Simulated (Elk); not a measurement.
# Y2C: a single-point run

The task is a single-point run on Y2C.

Program: Elk 11.2.3 (patched build). Level of theory: DFT, LDA (Perdew-Wang), all-electron APW+lo, Dirac cores, scalar-relativistic bands; ground state. These are calculated values, not measurements.

3 further runs of the same task are left out: 3 set aside as unsound or not needed.

## Step 1: The system as given

It takes space group R-3m (No. 166, trigonal). Conventional cell: a = 3.625 Å, b = 3.625 Å, c = 17.964 Å, α = 90.00°, β = 90.00°, γ = 120.00°. Y (site symmetry 3m) has 3 C at 2.49 Å as nearest neighbours. C (site symmetry -3m) is surrounded by 6 Y at 2.49 Å.

Structure file:

```
CELL_PARAMETERS angstrom
1.81242 1.04640 5.98800
-1.81242 1.04640 5.98800
0.00000 -2.09280 5.98800
ATOMIC_POSITIONS crystal
Y 0.25793 0.25793 0.25793
Y 0.74207 0.74207 0.74207
C 0.00000 0.00000 0.00000
```

## Step 2: Running it

elk.in

```
tasks
  0
xctype
  3

rgkmax
  7.5

gmaxvr
  14.0

lmaxapw
  9

lmaxo
  7

lmaxi
  2

nrmtscf
  1.5

lradstp
  4

nempty
  5

epspot
  1e-06

epsengy
  0.0001

maxscl
  60

swidth
  0.001

sppath
  './'

avec
  3.42496797416 1.97740618184 11.31568003426
  -3.42496797416 1.97740618184 11.31568003426
  0.00000000000 -3.95481236370 11.31568003426

atoms
  2
  'Y.in'
  2
  0.257930000000 0.257930000000 0.257930000000   0.000 0.000 0.000
  0.742070000000 0.742070000000 0.742070000000   0.000 0.000 0.000
  'C.in'
  1
  0.000000000000 0.000000000000 0.000000000000   0.000 0.000 0.000

ngridk
  8 8 8
```

Command:

```bash
$ OMP_NUM_THREADS=2 elk
```

Log:

```text
┌─────────────────────────────────┐
│ Elk code version 11.2.3 started │
└─────────────────────────────────┘

Error(readinput): error reading tasks
(blank line required after tasks block)
```

Wall time 0.02 s (2 threads of Arm Neoverse N1, shared host); peak memory 0.05 GiB.

## Step 3: Reading the log

The program refused the input before any cycle. It says: «Error(readinput): error reading tasks (blank line required after tasks block) »

A count, blank line or separator is wrong, and the parser loses its place.

As a rule, restore the format.

## Step 4: Second try

Changes to elk.in since step 2:

```diff
@@ -2,2 +2,3 @@
   0
+
 xctype
@@ -36,3 +37,3 @@
 maxscl
-  60
+  150
```

Command:

```bash
$ OMP_NUM_THREADS=2 elk
```

The main lines of its log:

```text
┌─────────────────────────┐
│ Elk code version 11.2.3 │
└─────────────────────────┘

All units are atomic (Hartree, Bohr, etc.)

┌─────────────────────────────────────────────────┐
│ Ground-state run starting from atomic densities │
└─────────────────────────────────────────────────┘

Lattice vectors :
   3.424967974       1.977406182       11.31568003
  -3.424967974       1.977406182       11.31568003
   0.000000000      -3.954812364       11.31568003

Reciprocal lattice vectors :
  0.9172619065      0.5295814086      0.1850878689
 -0.9172619065      0.5295814086      0.1850878689
 -0.1032701774E-16  -1.059162817      0.1850878689

Unit cell volume      :    459.8162460
Brillouin zone volume :   0.5394550879

Muffin-tin inner radius fraction :   0.1000000000E-01

Nuclei treated as point charges

Species : 1 (Y)
 parameters loaded from : Y.in
 name : yttrium
 nuclear charge    :   -39.00000000
 electronic charge :    39.00000000
 atomic mass :    162065.4503
[... 156 lines left out ...]
 exchange                    :     -209.26850296338
 correlation                 :     -7.5514917918768
 electron entropic           :    -0.27198180446559E-03
 total energy                :     -6801.7026380067

Density of states at Fermi energy :    80.08096789
 (states/Hartree/unit cell)

Estimated indirect band gap :   0.1712159794E-02
 from k-point 58 to k-point 38
Estimated direct band gap   :   0.4519941502E-02
 at k-point 19

Charges :
 core                        :    58.00000000
 valence                     :    26.00000000
 interstitial                :    5.391578588
 muffin-tins (core leakage)
  species : 1 (Y)
   atom 1                    :    36.78990209     (  0.1072226183E-04)
   atom 2                    :    36.78990209     (  0.1072226183E-04)
  species : 2 (C)
   atom 1                    :    5.028617226     (  0.4343130528E-05)
 total in muffin-tins        :    78.60842141
 total calculated charge     :    83.99935113
 total charge                :    84.00000000
 error                       :   0.6488684161E-03

┌──────────────────────────────┐
│ Self-consistent loop stopped │
└──────────────────────────────┘

Wrote STATE.OUT
```

It took 38 s on 2 threads of Arm Neoverse N1, shared host; peak memory 0.12 GiB.

## Step 5: Outcome

| quantity | value |
| --- | --- |
| first try | refused |
| cause | broken input format |
| second try | converged, 16 SCF cycles |
| total energy | -185083.7559 eV |

The mended input goes through in 16 SCF cycles.
